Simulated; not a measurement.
Bands of YGa$_{2}$

```yaml
crystal:
  lattice:
    - [4.21100, 0.00000, 0.00000]
    - [-2.10550, 3.64683, 0.00000]
    - [0.00000, 0.00000, 4.11200]
  atoms:
    - { symbol: Y, position: [0.00000, 0.00000, 0.00000] }
    - { symbol: Ga, position: [0.33333, 0.66667, 0.50000] }
    - { symbol: Ga, position: [0.66667, 0.33333, 0.50000] }
```

Atom numbers follow the list: Y1, Ga2, Ga3.

The cell is COD entry 1523309, as deposited and not checked against the literature; nothing was relaxed.

Spin polarisation is left out, and whether a magnetic state lies lower isn't shown here.

Theory: DFT, PBE, all-electron LAPW, scalar-relativistic.

The runs use a Γ-centred 11×11×10 k mesh, Fermi–Dirac smearing of 0.03 eV, basis error target 1 meV/atom, no spin polarisation.

Points in fractions of the reciprocal vectors of this cell: Γ (0, 0, 0), M (0.5, 0, 0), K (0.333, 0.333, 0), A (0, 0, 0.5), L (0.5, 0, 0.5), H (0.333, 0.333, 0.5). The path joins them by straight lines in the order Γ–M–K–Γ–A–L–H–A–L; legs that retrace an earlier one aren't tabulated. Energies are in eV from the Fermi level.

Problem. Metal or insulator at this level of theory?

Solution. No gap opens: metallic or semimetallic.

Problem. Tabulate bands 31 to 38, counted from the lowest band of the run, along the path.

Solution. 
| k (1/Å) | point | band 31 | band 32 | band 33 | band 34 | band 35 | band 36 | band 37 | band 38 |
| --- | --- | --- | --- | --- | --- | --- | --- | --- | --- |
| 0.00 | Γ | -14.30 | -9.76 | -0.84 | -0.84 | -0.17 | -0.05 | 1.14 | 2.98 |
| 0.12 |  | -14.30 | -9.70 | -1.34 | -0.86 | -0.15 | -0.10 | 1.66 | 2.95 |
| 0.25 |  | -14.30 | -9.52 | -2.27 | -0.91 | -0.21 | -0.11 | 2.29 | 2.90 |
| 0.37 |  | -14.29 | -9.22 | -3.25 | -1.00 | -0.33 | -0.16 | 2.12 | 2.82 |
| 0.49 |  | -14.28 | -8.81 | -4.21 | -1.10 | -0.42 | -0.35 | 2.23 | 2.73 |
| 0.62 |  | -14.25 | -8.29 | -5.13 | -1.21 | -0.59 | -0.48 | 2.66 | 2.66 |
| 0.74 |  | -14.23 | -7.71 | -5.97 | -1.28 | -0.77 | -0.51 | 2.61 | 3.26 |
| 0.86 | M | -14.23 | -7.29 | -6.47 | -1.30 | -0.83 | -0.52 | 2.59 | 3.45 |
| 0.93 |  | -14.21 | -7.27 | -6.45 | -1.71 | -0.50 | -0.44 | 2.38 | 3.38 |
| 1.00 |  | -14.19 | -7.22 | -6.41 | -2.27 | -0.44 | 0.09 | 2.00 | 3.22 |
| 1.07 |  | -14.17 | -7.14 | -6.36 | -2.83 | -0.35 | 0.59 | 1.61 | 3.02 |
| 1.15 |  | -14.16 | -7.03 | -6.30 | -3.34 | -0.22 | 1.06 | 1.25 | 2.82 |
| 1.22 |  | -14.14 | -6.88 | -6.27 | -3.75 | -0.06 | 0.91 | 1.51 | 2.64 |
| 1.29 |  | -14.14 | -6.70 | -6.32 | -4.03 | 0.13 | 0.62 | 1.95 | 2.48 |
| 1.36 | K | -14.13 | -6.49 | -6.49 | -4.12 | 0.36 | 0.36 | 2.36 | 2.36 |
| 1.50 |  | -14.14 | -7.11 | -5.96 | -3.83 | -0.04 | 0.89 | 1.75 | 2.20 |
| 1.64 |  | -14.18 | -7.84 | -5.29 | -3.20 | -0.28 | 1.16 | 1.48 | 2.19 |
| 1.79 |  | -14.22 | -8.50 | -4.49 | -2.42 | -0.38 | 0.64 | 2.06 | 2.33 |
| 1.93 |  | -14.28 | -9.04 | -3.55 | -1.65 | -0.35 | 0.24 | 2.53 | 2.59 |
| 2.07 |  | -14.30 | -9.44 | -2.52 | -1.09 | -0.24 | -0.02 | 2.64 | 2.73 |
| 2.21 |  | -14.30 | -9.68 | -1.47 | -0.88 | -0.14 | -0.11 | 1.80 | 2.94 |
| 2.35 | Γ | -14.30 | -9.76 | -0.84 | -0.84 | -0.17 | -0.05 | 1.14 | 2.98 |
| 2.46 |  | -14.30 | -9.72 | -0.85 | -0.80 | -0.80 | 0.52 | 1.18 | 2.61 |
| 2.57 |  | -14.30 | -9.60 | -1.66 | -0.67 | -0.67 | 1.06 | 1.28 | 2.08 |
| 2.68 |  | -14.30 | -9.41 | -2.46 | -0.46 | -0.46 | 1.46 | 1.59 | 1.61 |
| 2.79 |  | -14.29 | -9.18 | -3.19 | -0.18 | -0.18 | 1.24 | 1.24 | 1.68 |
| 2.90 |  | -14.29 | -8.94 | -3.80 | 0.17 | 0.17 | 0.97 | 0.97 | 1.94 |
| 3.01 |  | -14.29 | -8.75 | -4.21 | 0.56 | 0.56 | 0.81 | 0.81 | 1.97 |
| 3.12 | A | -14.29 | -8.68 | -4.36 | 0.76 | 0.76 | 0.79 | 0.79 | 1.68 |
| 3.24 |  | -14.29 | -8.64 | -4.28 | -0.25 | 0.04 | 1.18 | 1.44 | 1.58 |
| 3.36 |  | -14.29 | -8.53 | -4.05 | -1.43 | -0.60 | 0.93 | 1.32 | 1.93 |
| 3.49 |  | -14.28 | -8.34 | -3.69 | -2.54 | -1.14 | 0.37 | 1.47 | 2.24 |
| 3.61 |  | -14.26 | -8.08 | -3.54 | -3.22 | -1.57 | -0.15 | 1.64 | 2.64 |
| 3.73 |  | -14.24 | -7.77 | -4.40 | -2.67 | -1.88 | -0.62 | 1.82 | 3.12 |
| 3.86 |  | -14.23 | -7.46 | -5.04 | -2.11 | -2.07 | -1.08 | 1.97 | 3.58 |
| 3.98 | L | -14.22 | -7.31 | -5.30 | -2.14 | -1.67 | -1.46 | 2.03 | 3.80 |
| 4.05 |  | -14.21 | -7.29 | -5.32 | -2.17 | -1.65 | -1.46 | 2.10 | 3.82 |
| 4.12 |  | -14.19 | -7.23 | -5.40 | -2.27 | -1.60 | -1.46 | 2.31 | 3.89 |
| 4.19 |  | -14.17 | -7.14 | -5.52 | -2.40 | -1.51 | -1.45 | 2.59 | 3.68 |
| 4.26 |  | -14.15 | -7.01 | -5.68 | -2.53 | -1.43 | -1.41 | 2.92 | 3.39 |
| 4.33 |  | -14.14 | -6.84 | -5.89 | -2.63 | -1.40 | -1.32 | 3.11 | 3.26 |
| 4.41 |  | -14.13 | -6.64 | -6.13 | -2.69 | -1.36 | -1.27 | 2.91 | 3.57 |
| 4.48 | H | -14.13 | -6.39 | -6.39 | -2.71 | -1.30 | -1.30 | 2.84 | 3.85 |
| 4.62 |  | -14.14 | -6.93 | -5.78 | -2.63 | -1.63 | -1.11 | 3.14 | 3.28 |
| 4.76 |  | -14.18 | -7.44 | -5.01 | -2.39 | -2.22 | -0.81 | 2.71 | 3.46 |
| 4.90 |  | -14.22 | -7.88 | -4.07 | -2.88 | -2.01 | -0.40 | 2.19 | 2.92 |
| 5.04 |  | -14.27 | -8.23 | -3.48 | -2.98 | -1.49 | 0.13 | 1.77 | 2.41 |
| 5.19 |  | -14.28 | -8.48 | -3.95 | -1.76 | -0.84 | 0.76 | 1.46 | 2.01 |
| 5.33 |  | -14.29 | -8.63 | -4.25 | -0.43 | -0.08 | 1.22 | 1.37 | 1.70 |
| 5.47 | A | -14.29 | -8.68 | -4.36 | 0.76 | 0.76 | 0.79 | 0.79 | 1.68 |

Cost: the run behind this (3 atoms in its input) took 68 s of wall time on one thread of Intel Xeon Platinum 8488C (Sapphire Rapids), with a peak memory of 0.78 GiB. Command: `dft run input.yaml --threads 1 --pin off --max-ram 4096MiB --backend cpu --events-out ev --progress --plain --runs-dir out`. The host was shared, and the program was a development build.
